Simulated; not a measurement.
# GeSe: single point with PBE

Crystal: GeSe.

```
Se Ge
1.0
     0.00000    2.80845    2.80845
     2.80845    0.00000    2.80845
     2.80845    2.80845    0.00000
Se Ge
1 1
Direct
  0.50000 0.50000 0.50000
  0.00000 0.00000 0.00000
```

Measurements of this composition are mostly on another form, of space group No. 62.

| Item | Value |
| --- | --- |
| Program | unnamed code |
| Task | single point |
| Functional | PBE |
| Potentials or basis | built-in PAW |
| Cutoff | 420 eV (not typed: the program's choice for these potentials) |
| k mesh | 8 × 8 × 8 |
| Occupations | gaussian, width 0.027 eV |
| Spin | no spin polarisation |

| Item | Value |
| --- | --- |
| Pressure | 1.4 GPa |
| Band gap on the k mesh | 0.14 eV, direct |

Levels at points of the mesh, in eV from the valence-band top:
```csv
k point,band 11,band 12,band 13,band 14,band 15,band 16,band 17,band 18,band 19
"(0.00, 0.00, 0.00)",-14.95,-5.52,-2.35,-2.35,-2.35,4.05,4.05,4.05,5.96
"(0.00, 0.00, -0.50)",-13.47,-9.56,-2.11,-2.11,0.00,0.14,0.60,0.60,9.37
"(0.00, -0.50, -0.50)",-13.16,-7.37,-6.43,-4.21,-4.21,2.79,5.60,5.60,6.92
```

Wall time 1.1 s on 2 threads of Arm Neoverse V2, with other jobs on the host, peak memory 0.32 GiB.

A k mesh can miss the band edges.
